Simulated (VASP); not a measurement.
**GaBi: band structure with TB-mBJ**

The system is GaBi.

```xyz
2
Lattice="0.0000 3.1667 3.1667 3.1667 0.0000 3.1667 3.1667 3.1667 0.0000" Properties=species:S:1:pos:R:3 pbc="T T T"
Ga    1.5834    1.5834    1.5834
Bi    0.0000    0.0000    0.0000
```

The cell comes from a database or a generator and needn't be the stable form of this composition.

```yaml
Program: VASP 6.6.1
Task: band structure
Functional: TB-mBJ
Potentials_or_basis: VASP PAW PBE potentials, release 64 (Ga_d, Bi_d)
Cutoff: 520 eV
k_mesh: 6 × 6 × 6
Occupations: gaussian, width 0.03 eV
Spin: spin-orbit coupling, no magnetisation
Further_INCAR_settings: ALGO = Normal; EDIFF = 1e-07; NBANDS = 42
```

- Valence electrons inside the program's atomic spheres: Ga 11.37; Bi 12.93

It took 14 min on 1 thread of Intel(R) Xeon(R) 6975P-C (Granite Rapids), with other jobs on the host, peak memory 0.48 GiB.
